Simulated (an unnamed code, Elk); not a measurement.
Files that Elk wrote for Hg, in atomic units. Computed with DFT, PBE, all-electron APW+lo, Dirac cores, scalar-relativistic bands (Elk 11.2.3 with local patches).

```
CELL_PARAMETERS angstrom
2.23398 -2.04586 0.00000
2.23398 2.04586 0.00000
-0.34874 0.00000 3.03980
ATOMIC_POSITIONS crystal
Hg 0.50000 0.50000 0.50000
```

Structure from Materials Project entry mp-1184569 (possibly hypothetical), not relaxed further.

The runs use a Γ-centred 10×10×9 k mesh, Fermi–Dirac smearing of 0.0272 eV, R·Kmax = 8 on the mean sphere radius, lmax = 10, no spin polarisation; the unnamed code's LAPW agrees with Elk's plain run of this crystal in finding no gap (where the two part, Elk's levels and gaps are left out).

LINENGY.OUT

```
Species : 1 (Hg), atom : 1
 APW functions :
  l = 0, energy derivative = 0 :   0.1500000000    
  l = 1, energy derivative = 0 :   0.1500000000    
  l = 2, energy derivative = 0 :   0.1500000000    
  l = 3, energy derivative = 0 :   0.1500000000    
  l = 4, energy derivative = 0 :   0.1500000000    
  l = 5, energy derivative = 0 :   0.1500000000    
  l = 6, energy derivative = 0 :   0.1500000000    
  l = 7, energy derivative = 0 :   0.1500000000    
  l = 8, energy derivative = 0 :   0.1500000000    
  l = 9, energy derivative = 0 :   0.1500000000    
  l = 10, energy derivative = 0 :   0.1500000000    
 local-orbital functions :
  l.o. = 1, l = 0, energy derivative = 0 :   0.1500000000    
  l.o. = 1, l = 0, energy derivative = 1 :   0.1500000000    
  l.o. = 2, l = 1, energy derivative = 0 :   0.1500000000    
  l.o. = 2, l = 1, energy derivative = 1 :   0.1500000000    
  l.o. = 3, l = 2, energy derivative = 0 :   0.1500000000    
  l.o. = 3, l = 2, energy derivative = 1 :   0.1500000000    
  l.o. = 4, l = 1, energy derivative = 0 :   0.1500000000    
  l.o. = 4, l = 1, energy derivative = 0 :   -2.149216488    
  l.o. = 5, l = 2, energy derivative = 0 :   0.1500000000    
  l.o. = 5, l = 2, energy derivative = 0 :  -0.4734015868E-01
```

EFG.OUT

```
(electric field gradient tensor is in Cartesian coordinates)
Species :    1 (Hg), atom :    1
 EFG tensor :
  0.2746146898      0.1282632538E-15 -0.2653483943    
  0.1282632538E-15 -0.1911470338      0.9116155129E-17
 -0.2653483943      0.9116155129E-17 -0.8346765595E-01
 trace :  -0.9880984919E-14
 eigenvalues :
 -0.2245288291     -0.1911470338      0.4156758629
```

EVALCORE.OUT

```
Species :    1 (Hg), atom :    1
 n =  1, l =  0, k =  1 :   -3051.737189    
 n =  2, l =  0, k =  1 :   -540.1924277    
 n =  2, l =  1, k =  1 :   -518.1775797    
 n =  2, l =  1, k =  2 :   -446.5840928    
 n =  3, l =  0, k =  1 :   -127.9664691    
 n =  3, l =  1, k =  1 :   -118.0731475    
 n =  3, l =  1, k =  2 :   -102.2140444    
 n =  3, l =  2, k =  2 :   -85.87854714    
 n =  3, l =  2, k =  3 :   -82.48121758    
 n =  4, l =  0, k =  1 :   -27.92086064    
 n =  4, l =  1, k =  1 :   -23.68220292    
 n =  4, l =  1, k =  2 :   -19.85274660    
 n =  4, l =  2, k =  2 :   -12.93704695    
 n =  4, l =  2, k =  3 :   -12.22317397    
 n =  4, l =  3, k =  3 :   -3.324102617    
 n =  4, l =  3, k =  4 :   -3.169903168    
 n =  5, l =  0, k =  1 :   -4.047495633
```

(1) Convert the first atom's largest eigenvalue in EFG.OUT to Vzz in SI units.

(2) The reference level, the Fermi level, lies at 0.17355 Ha. How far below it, in eV, is the 2s level of the first atom?

## Answers

(1) Elk prints second derivatives of an electron's potential energy, so Vzz = −(0.4157) × 9.7174×10²¹ V/m² = -4.04×10²¹ V/m².

(2) 14704.1 eV.

Wall time: unnamed code, 30 s, on one thread (processor not recorded). Time covers all that its run computed. The unnamed code was a development build.
